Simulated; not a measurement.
CuO (Tenorite):

```
Cu O
1.0
     2.34465   -1.71340    0.00000
     2.34465    1.71340    0.00000
    -0.86055    0.00000    5.05944
Cu O
2 2
Cartesian
  0.7420 -0.8457 2.5297
  1.1723 0.8457 0.0000
  1.6421 0.2841 3.8133
  2.0724 -0.2841 1.2836
```

- Program: an electronic-structure code
- Task: relaxation of cell and atoms
- Functional: PBE
- Potentials or basis: all-electron LAPW, scalar-relativistic
- Basis error allowed: 0.002 eV/atom
- k mesh: 8 × 8 × 4
- Occupations: fermi-dirac, width 0.05 eV
- Spin: no spin polarisation

At the start: volume 10.16 Å³/atom.

Where does the relaxation end?

Over 11 steps the energy falls by 65.0 meV/atom and the volume is 11.19 Å³/atom (+10.1 %); space group P4_2/mmc (No. 131, to 0.05 Å).

The path:
```csv
step,energy change (eV),largest force (eV/Å),volume (Å³)
1,0.0000,0.7584,40.65
2,-0.0765,0.5804,41.96
3,-0.1515,0.3309,42.57
4,-0.2207,0.0648,44.27
5,-0.2415,0.1672,45.00
6,-0.2533,0.0025,44.72
7,-0.2533,0.0001,44.76
8,-0.2596,0.0001,44.76
9,-0.2601,0.0002,44.77
10,-0.2601,0.0000,44.78
11,-0.2602,0.0000,44.78
```

Final structure:
```yaml
crystal:
  lattice:
    - [2.08010, -2.08158, 0.16495]
    - [2.08010, 2.08158, 0.16495]
    - [-0.40752, 0.00000, 5.13824]
  atoms:
    - { symbol: Cu, position: [0.49425, 0.99425, 0.50185] }
    - { symbol: Cu, position: [0.99425, 0.49425, 0.00185] }
    - { symbol: O, position: [0.49425, 0.49425, 0.75185] }
    - { symbol: O, position: [0.49425, 0.49425, 0.25185] }
```

Caveat: the k mesh is thin for a metal, which can move the energy by tens of meV per atom; the run has no spin polarisation.

The PBE cell relaxation behind this (4 atoms in its input) took 9.5 min on 2 threads of Intel Xeon at 2.5 GHz (Skylake/Cascade Lake), with a peak memory of 0.6 GiB. The command was `dft run input.yaml --threads 2 --pin off --max-ram 6144MiB --backend cpu --events-out ev --progress --plain --runs-dir out`. The host was shared, so the time is rough. The program was a development build.
